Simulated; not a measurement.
# Hg3AsS4Cl: Quadrupolar parameters

The cell is a measured structure from the Crystallography Open Database (COD) whose atoms were relaxed with PBE, the cell held.

```cif
data_Hg3AsS4Cl
_symmetry_space_group_name_H-M 'P6_3mc'
_symmetry_Int_Tables_number 186
_cell_length_a 7.4310
_cell_length_b 7.4310
_cell_length_c 9.0030
_cell_angle_alpha 90.000
_cell_angle_beta 90.000
_cell_angle_gamma 120.000
loop_
_atom_site_label
_atom_site_type_symbol
_atom_site_symmetry_multiplicity
_atom_site_Wyckoff_symbol
_atom_site_fract_x
_atom_site_fract_y
_atom_site_fract_z
Hg Hg 6 c 0.4964 0.9929 0.2451
As As 2 a 0.0000 0.0000 0.2255
S9 S 6 c 0.2971 0.1485 0.3658
S15 S 2 b 0.3333 0.6667 0.1013
Cl Cl 2 b 0.6667 0.3333 0.0280
```

One atom of each set is listed.

Level of theory: DFT, PBE, plane waves and PAW, scalar-relativistic, 420 eV cutoff, Γ-centred 5×5×3 k-points, Fermi–Dirac smearing 0.02 eV.

Conventions: |V_zz| ≥ |V_yy| ≥ |V_xx|, η = (V_xx − V_yy)/V_zz, C_Q = eQV_zz/h. ν_Q = 3|C_Q|/[2I(2I − 1)].

²⁰¹Hg: I = 3/2, Q = 387.0 mb; 75As: I = 3/2, Q = 311.0 mb; ³³S: I = 3/2, Q = -69.40 mb; 35Cl: I = 3/2, Q = -81.12 mb. Quadrupole moments are those of Pyykkö's year-2017 table.

```
site  atoms                                   first shell  C_Q (MHz)     η  ν_Q (MHz)
  Hg      6  3 S at 2.47–2.54 Å; also 2 Cl at 2.94–3.30 Å        336  0.34        168
  As      2                                 3 S at 2.29 Å       -113  0.00       56.7
  S9      6                1 As at 2.29 Å, 2 Hg at 2.54 Å      -15.7  0.61       7.87
 S15      2                                3 Hg at 2.47 Å       5.78  0.00       2.89
  Cl      2                           6 Hg at 2.94–3.30 Å      -2.35  0.00       1.18
```

An axis of threefold or higher order runs through As, S15 and Cl, so V_zz lies along it and η is zero. At Hg V_zz stands upright on the plane through its three neighbours (within 3°). At S9 V_zz points along its shortest bond, to As (within 10°).

Spin–orbit coupling is left out, which by the program's warning shifts gradients at and beside heavy atoms such as Hg by some per cent, and by up to a factor of two.

The relaxation (4 steps) took 3.3 min of wall time (3.3 min of CPU time) and 1 GiB at its peak, on 1 thread of Arm Neoverse V1 (aarch64; 8 cores open to the job, memory cap 3.0 GiB, no GPU), a shared host with a load of 0.3 a core.
